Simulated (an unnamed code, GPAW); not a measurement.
NbAgO₃: GLLB-SC, run from Python

These are simulated results from GPAW 26.7.0, not measurements. The cell began as a database structure and was relaxed with r2SCAN in plane waves (unnamed code). It may be hypothetical. All runs are without spin polarisation.

It is cubic, Pm-3m (No. 221); a = 3.961 Å in the conventional setting, 12.43 Å³ an atom. Around Nb lie 6 O at 1.98 Å; around Ag lie 12 O at 2.80 Å; around O lie 2 Nb at 1.98 Å and 4 Ag at 2.80 Å.

GLLB-SC is a model potential. Its fundamental gap is the Kohn-Sham gap plus a derivative discontinuity, which the script evaluates at the band edges among the listed k points. Its total energy isn't variational and serves nothing here.

Input script:

```python
import json
from ase import Atoms
from gpaw import GPAW, PW, FermiDirac

atoms = Atoms(['Nb', 'Ag', 'O', 'O', 'O'],
              cell=[[3.96146014, 0.0, 0.0], [0.0, 3.96146014, 0.0], [0.0, 0.0, 3.96146014]],
              scaled_positions=[[0.0, 0.0, 0.0], [0.5, 0.5, 0.5], [0.5, 0.0, 0.0], [0.0, 0.5, 0.0], [0.0, 0.0, 0.5]],
              pbc=True)
calc = GPAW(mode=PW(400), xc='GLLBSC', kpts={'size': (4, 4, 4), 'gamma': True},
            occupations=FermiDirac(0.02), maxiter=100, legacy_gpaw=True, txt='gpaw.txt')
atoms.calc = calc
res = {'energy': atoms.get_potential_energy(force_consistent=True)}
res['electrons'] = calc.get_number_of_electrons()
res['k'] = calc.get_ibz_k_points().tolist()
res['levels'] = [calc.get_eigenvalues(kpt=i).tolist() for i in range(len(res['k']))]
points = [[0.0, 0.0, 0.0], [0.0, 0.5, 0.0], [0.5, 0.5, 0.0], [0.5, 0.5, 0.5], [0.0, 0.5, 0.5], [0.0, 0.0, 0.5]]
bands = calc.fixed_density(kpts=points, symmetry='off', nbands=round(res['electrons']) // 2 + 6, convergence={'bands': -2}, txt='bands.txt')
res['points'] = [bands.get_eigenvalues(kpt=i).tolist() for i in range(len(points))]
homo, lumo = bands.get_homo_lumo()
potential = calc.hamiltonian.xc.response.calculate_discontinuity_potential(homo, lumo)
res['discontinuity'] = bands.hamiltonian.xc.response.calculate_discontinuity(potential)
json.dump(res, open('results.json', 'w'))
print('free energy (eV):', round(res['energy'], 5))
```

Command: `python run.py`.

The log gpaw.txt, trimmed of paths, versions and times, then the last line on the terminal. An iter line gives the energy in eV and the logarithms of the changes of orbitals (plane waves alone) and density (c: converged):

```
___ ___ ___ _ _ _
 |   |   |_  | | | |

 | | | | | . | | | |

 |__ |  _|___|_____|  26.7.0
 |___|_|

Input parameters:
  kpts: {gamma: True,
         size: (4, 4, 4)}
  maxiter: 100
  mode: {ecut: 400.0,
         name: pw}
  occupations: {fixmagmom: False,
                name: fermi-dirac,
                width: 0.02}
  xc: GLLBSC

System changes: positions, numbers, cell, pbc, initial_charges, initial_magmoms

Initialize ...

species:
  Nb:
    name:    Niobium
    Z:       41.0
    valence: 13
    core:    28
    charge:  0.0  # [|e|]
    compensation charges:
      type: gauss
      rc: 0.40  # [Å]
      lmax: 2
    cutoffs:
      filter: 2.35  # [Å]
      core: 1.51  # [Å]
    projectors
    | kind |    occ | energy [eV] | rcut [Å] |

    |------|--------|-------------|----------|

    |   4s |  2.000 |     -59.170 |    1.323 |

    |   5s |  1.000 |      -5.831 |    1.323 |

    |   4p |  6.000 |     -35.567 |    1.323 |

    |   5p |  0.000 |      -2.401 |    1.323 |

    |   4d |  4.000 |      -4.656 |    1.244 |

    |    d |        |      22.556 |    1.244 |

    Using partial waves for Nb as LCAO basis

  Ag:
    name:    Silver
    Z:       47.0
    valence: 17
    core:    30
    charge:  0.0  # [|e|]
    compensation charges:
      type: gauss
      rc: 0.40  # [Å]
      lmax: 2
    cutoffs:
      filter: 2.35  # [Å]
      core: 2.19  # [Å]
    projectors
    | kind |    occ | energy [eV] | rcut [Å] |

    |------|--------|-------------|----------|

    |   5s |  1.000 |      -6.187 |    1.286 |

    |   4p |  6.000 |     -60.965 |    1.328 |

    |   5p |  0.000 |      -1.933 |    1.328 |

    |   4d | 10.000 |      -9.899 |    1.180 |

    |    s |        |      21.024 |    1.286 |

    |    d |        |      17.313 |    1.180 |

    Using partial waves for Ag as LCAO basis

  O:
    name:    Oxygen
    Z:       8.0
    valence: 6
    core:    2
    charge:  0.0  # [|e|]
    compensation charges:
      type: gauss
      rc: 0.21  # [Å]
      lmax: 2
    cutoffs:
      filter: 1.17  # [Å]
      core: 0.83  # [Å]
    projectors
    | kind |    occ | energy [eV] | rcut [Å] |

    |------|--------|-------------|----------|

    |   2s |  2.000 |     -28.986 |    0.688 |

    |   2p |  4.000 |     -13.358 |    0.598 |

    |    s |        |      -1.774 |    0.688 |

    |    p |        |      13.853 |    0.598 |

    |    d |        |       0.000 |    0.619 |

    Using partial waves for O as LCAO basis

Reference energy: -254477.586957  # eV

Spin-paired calculation

Convergence criteria:
 Maximum [total energy] change in last 3 cyles: 0.0005 eV / valence electron
 Maximum integral of absolute [dens]ity change: 0.0001 electrons / valence electron
 Maximum integral of absolute [eigenst]ate change: 4e-08 eV^2 / valence electron
 Maximum number of scf [iter]ations: 100
 (Square brackets indicate name in SCF output, whereas a 'c' in
 the SCF output indicates the quantity has converged.)

Symmetries present (total): 48

  ( 1  0  0)  ( 1  0  0)  ( 1  0  0)  ( 1  0  0)  ( 1  0  0)  ( 1  0  0)
  ( 0  1  0)  ( 0  1  0)  ( 0  0  1)  ( 0  0  1)  ( 0  0 -1)  ( 0  0 -1)
  ( 0  0  1)  ( 0  0 -1)  ( 0  1  0)  ( 0 -1  0)  ( 0  1  0)  ( 0 -1  0)
[... 25 lines left out ...]
  (-1  0  0)  (-1  0  0)  (-1  0  0)  (-1  0  0)  (-1  0  0)  (-1  0  0)
  ( 0  0  1)  ( 0  0  1)  ( 0  0 -1)  ( 0  0 -1)  ( 0 -1  0)  ( 0 -1  0)
  ( 0  1  0)  ( 0 -1  0)  ( 0  1  0)  ( 0 -1  0)  ( 0  0  1)  ( 0  0 -1)

64 k-points: 4 x 4 x 4 Monkhorst-Pack grid + [1/8,1/8,1/8]
10 k-points in the irreducible part of the Brillouin zone
       k-points in crystal coordinates                weights
   0:     0.00000000    0.00000000    0.00000000          1/64
   1:     0.25000000    0.00000000    0.00000000          6/64
   2:     0.25000000    0.25000000    0.00000000         12/64
   3:     0.25000000    0.25000000    0.25000000          8/64
   4:     0.50000000    0.00000000    0.00000000          3/64
   5:     0.50000000    0.25000000    0.00000000         12/64
   6:     0.50000000    0.25000000    0.25000000         12/64
   7:     0.50000000    0.50000000    0.00000000          3/64
   8:     0.50000000    0.50000000    0.25000000          6/64
   9:     0.50000000    0.50000000    0.50000000          1/64

Wave functions: Plane wave expansion
  Cutoff energy: 400.000 eV
  Number of coefficients (min, max): 1088, 1141
  Pulay-stress correction: 0.000000 eV/Ang^3 (de/decut=0.000000)
  Using FFTW library
  ScaLapack parameters: grid=1x1, blocksize=None
  Wavefunction extrapolation:
    Improved wavefunction reuse through dual PAW basis

Occupation numbers: Fermi-Dirac:
  width: 0.0200  # eV

Eigensolver
   Davidson(niter=2)

Densities:
  Coarse grid: 20*20*20 grid
  Fine grid: 40*40*40 grid
  Total Charge: 0.000000

Density mixing:
  Method: separate
  Backend: msr1
  Linear mixing parameter: 0.05
  old densities: 10
  Width of damping distribution: 1.1
  Damping of long wavelength oscillations: 20

Hamiltonian:
  XC and Coulomb potentials evaluated on a 40*40*40 grid
  Using the GLLBSC Exchange-Correlation functional
  External potential:
    NoExternalPotential

XC parameters: GLLBSC functional being used consists of
  -----------------------------------------------------------------------
  | Weight | Module     | Description                                   |

  -----------------------------------------------------------------------
  |  1.000 | SCREENING  | GGA_X_PBE_SOL with 2 nearest neighbor stencil |

  |  1.000 | RESPONSE   | eps=0.0500 eV                                 |

  |  1.000 | XC         | GGA_C_PBE_SOL with 2 nearest neighbor stencil |

  -----------------------------------------------------------------------

Total number of cores used: 1

Number of atoms: 5
Number of atomic orbitals: 37
Number of bands in calculation: 33
Number of valence electrons: 48
Bands to converge: occupied

... initialized

Initializing position-dependent things.

Density initialized from atomic densities
Creating initial wave functions:
  33 bands from LCAO basis set

   .---------.
  /|         |

 * |         |

 | |         |

 | |   Ag    |

 O .---------.
 |O         /
 Nb---O----*
Positions:
   0 Nb     0.000000    0.000000    0.000000    ( 0.0000,  0.0000,  0.0000)
   1 Ag     1.980730    1.980730    1.980730    ( 0.0000,  0.0000,  0.0000)
   2 O      1.980730    0.000000    0.000000    ( 0.0000,  0.0000,  0.0000)
   3 O      0.000000    1.980730    0.000000    ( 0.0000,  0.0000,  0.0000)
   4 O      0.000000    0.000000    1.980730    ( 0.0000,  0.0000,  0.0000)

Unit cell:
           periodic     x           y           z      points  spacing
  1. axis:    yes    3.961460    0.000000    0.000000    20     0.1981
  2. axis:    yes    0.000000    3.961460    0.000000    20     0.1981
  3. axis:    yes    0.000000    0.000000    3.961460    20     0.1981

  Lengths:   3.961460   3.961460   3.961460
  Angles:   90.000000  90.000000  90.000000

Effective grid spacing dv^(1/3) = 0.1981

iter:   1   -50.654369
iter:   2   -44.782030   -0.85  -0.95
iter:   3   -36.025522   -0.47  -1.00
iter:   4   -33.647511   -0.90  -1.40
iter:   5   -38.793181   -0.74  -1.53
iter:   6   -33.283486   -1.18  -1.45
iter:   7   -33.177809   -1.82  -2.20
iter:   8   -33.854632   -2.18  -2.12
iter:   9   -33.717217   -3.72  -2.54
iter:  10   -33.642218   -4.03  -2.68
iter:  11   -33.624415   -4.73  -3.10
iter:  12   -33.642557c  -5.17  -3.23
iter:  13   -33.637148c  -5.96  -3.96
iter:  14   -33.641582c  -6.04  -3.89
iter:  15   -33.641715c  -7.11  -4.15c
iter:  16   -33.640053c  -7.13  -4.06c
iter:  17   -33.639903c  -7.88c -4.58c

Converged after 17 iterations.

Energy contributions relative to reference atoms: (reference = -254477.586957)

Kinetic:        +28.348936
Potential:      -29.780624
External:        +0.000000
XC:             -31.274741
Entropy (-ST):   -0.000000
Local:           -0.933475
SIC:             +0.000000
--------------------------
Free energy:    -33.639903
Extrapolated:   -33.639903

GLLBSC response reference energy: 3.03415 eV (from HOMO)

Showing only first 2 kpts
 Kpt  Band  Eigenvalues  Occupancy
  0    22      2.09509    2.00000
  0    23      2.09509    2.00000
  0    24      5.32301    0.00000
  0    25      5.86322    0.00000

  1    22      2.32685    2.00000
  1    23      2.34473    2.00000
  1    24      5.81468    0.00000
  1    25      6.57014    0.00000

Fermi level: 4.51817

Gap: 2.288 eV
Transition (v -> c):
  (s=0, k=7, n=23, [0.50, 0.50, 0.00]) -> (s=0, k=0, n=24, [0.00, 0.00, 0.00])
Direct/indirect transitions are different
Direct gap: 3.053 eV
Transition at: (s=0, k=4, n=23, [0.50, 0.00, 0.00])

free energy (eV): -33.6399
```

The gap in the log is over the mesh alone; results.json adds the listed points. GLLB-SC gives a gap of 3.40 eV (2.288 eV Kohn-Sham over the listed points plus 1.116 eV discontinuity). On the same cell, plane-wave PBE (unnamed code, 6×6×6 k points and the special points) gives a gap of 1.45 eV and r2SCAN a gap of 1.80 eV; on shared hosts these took about 3.2 and 7.9 core-seconds on the 5-atom cell. Semilocal gaps usually lie below measured ones.

Spin-orbit coupling is left out.
